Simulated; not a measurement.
Runs of the program on MgNi3C. It takes space group Pm-3m (No. 221, cubic). The conventional cell has a = 3.809 Å, b = 3.809 Å, c = 3.809 Å, α = 90.00°, β = 90.00°, γ = 90.00°. Ni (site symmetry 4/mmm) is surrounded by 2 C at 1.90 Å. Mg (site symmetry m-3m) is surrounded by 12 Ni at 2.69 Å. C (site symmetry m-3m) has 6 Ni at 1.90 Å as nearest neighbours.

```csv
task,level,cell,smearing,points for each segment of the path,gap on the mesh (eV),pressure (GPa),moment (μB),relaxed volume (Å³/atom)
relaxation of cell and atoms,PBEsol,relaxed,fermi-dirac 0.05 eV,-,-,0.0,0.00,10.74
single point,PBE,as given,gaussian 0.013 eV,-,none,1.3,0.00,-
band structure,PBE,as given,fermi-dirac 0.05 eV,14,none,(a),0.00,-
single point,PBE,as given,gaussian 0.014 eV,-,none,1.3,0.00,-
relaxation of cell and atoms,PBE+D3(BJ),relaxed,fermi-dirac 0.05 eV,-,-,0.0,0.00,10.79
relaxation of cell and atoms,LDA,relaxed,fermi-dirac 0.05 eV,-,none,0.0,0.00,10.40
band structure,PBEsol,as given,fermi-dirac 0.05 eV,14,none,(b),0.00,-
relaxation of cell and atoms,PBE+D4,relaxed,fermi-dirac 0.05 eV,-,-,0.0,0.00,10.87
```

Alike in all rows: potentials or basis built-in PAW; spin collinear, ferromagnetic start; k mesh 7 × 7 × 7; cutoff (eV) 420.

Q: Estimate the missing entries.

A: (a) 1.4; (b) -5.3.

Caveats: the starting moments weren't kept; the plane-wave basis is chosen anew once the cell has moved, so the energies of steps on either side of that aren't comparable (some runs); the PAW data sets come from PBE, with cores solved anew for the run's functional, which leaves a small shift of forces and pressure (some runs).

A gap of «none» marks a metal or a gap under the smearing width.

Wall-clock times with 5 atoms in the input: PBE single point (2 runs), 2.7 to 3 s each; PBE band structure, 8.4 s; PBE+D4 cell relaxation, 9.2 s; PBE+D3(BJ) cell relaxation, 10 s; PBEsol band structure, 11 s; PBEsol cell relaxation, 15 s; LDA cell relaxation, 20 s. They ran on 2 threads of various AMD EPYC and Intel Xeon processors. Each time covers all that its run computed. The hosts were shared, so the times are rough. The program was a development build.
